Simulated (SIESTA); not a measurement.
Set up this calculation in SIESTA 5.4.2, as the native input.

```yaml
Task: single point
Functional: PBEsol
Potentials_or_basis: PseudoDojo 0.4 standard (PBEsol files)
Basis: DZP (energy shift 0.003 Ry; two zetas on semicore shells)
Grid_cutoff: 800 Ry
Energy_shift: 0.003 Ry
k_mesh: 9 × 9 × 4
Occupations: fermi-dirac, width 0.05 eV
Spin: no spin polarisation
```

The system is NbAs2.

```xyz
6
Lattice="4.6785 -1.6911 0.0000 4.6785 1.6911 0.0000 -3.8322 0.0000 6.7845" Properties=species:S:1:pos:R:3 pbc="T T T"
Nb   -1.2337   -0.0016    4.6602
Nb    6.7585   -0.0012    2.0636
As    1.4414   -0.0202    4.0915
As    4.0681   -0.0650    2.6404
As    4.2457    0.2328    6.6132
As    1.2060    0.2526    0.2069
```

The cell isn't the ideal one: atoms moved at random, drawn with an rms of 0.05 Å.

These files were run (other wordings do the same):

NbAs2.fdf

```
SystemName                      NbAs2
SystemLabel                     NbAs2
NumberOfSpecies                 2
NumberOfAtoms                   6
%block ChemicalSpeciesLabel
  1  41 Nb
  2  33 As
%endblock ChemicalSpeciesLabel

LatticeConstant                 1.0 Ang
%block LatticeVectors
     4.6785000000    -1.6911500000     0.0000000000
     4.6785000000     1.6911500000     0.0000000000
    -3.8322288480     0.0000000000     6.7844886363
%endblock LatticeVectors
AtomicCoordinatesFormat         Fractional
%block AtomicCoordinatesAndAtomicSpecies
     0.1499300000     0.1490110000     0.6868920000  1  Nb
     0.8472080000     0.8465150000     0.3041600000  1  Nb
     0.4070260000     0.3950580000     0.6030720000  2  As
     0.6133680000     0.5749450000     0.3891750000  2  As
     0.7841410000     0.9217800000     0.9747490000  2  As
     0.0666830000     0.2160600000     0.0304920000  2  As
%endblock AtomicCoordinatesAndAtomicSpecies

%block kgrid.MonkhorstPack
    9   0   0  0.0
    0   9   0  0.0
    0   0   4  0.0
%endblock kgrid.MonkhorstPack
XC.Functional                   GGA
XC.Authors                      PBEsol
PAO.BasisSize                   DZP
PAO.EnergyShift                 0.003 Ry
Mesh.Cutoff                     800 Ry
OccupationFunction              FD
ElectronicTemperature           0.05 eV
MaxSCFIterations                120
SCF.MustConverge                false
SCF.Mixer.Method                Pulay
SCF.Mixer.Weight                0.25
SCF.Mixer.History               8
SCF.DM.Tolerance                5.0e-05
SCF.H.Tolerance                 1.0e-03 eV
WriteForces                     true
Charge.Mulliken                 end
%block PAO.Basis
  Nb 5
  n=4 0 2
    3.366 0.000
  n=5 0 2
    9.113 0.000
  n=4 1 2
    3.905 0.000
  n=5 1 1
    9.113
  n=4 2 2
    7.312 0.000
  As 4
  n=4 0 2
    5.501 0.000
  n=4 1 2
    7.312 0.000
  n=3 2 2
    2.890 0.000
  n=4 2 1
    7.312
%endblock PAO.Basis
```

Potentials or basis: PseudoDojo 0.4 standard (PBEsol files), DZP (energy shift 0.003 Ry; two zetas on semicore shells).

Launch:

```bash
$ siesta < NbAs2.fdf > NbAs2.out 2>&1
```

Results of the run:

```
Pressure               : 3.1 GPa
Largest force          : 1.625 eV/Å
Band gap on the k mesh : none (metal or under the smearing width)
```

Caveat: the basis of atomic orbitals isn't converged, which shifts pressures, moduli and gaps.

Wall time 5.9 min on 1 thread of Intel(R) Xeon(R) 6975P-C (Granite Rapids), on a shared host, peak memory 0.95 GiB.
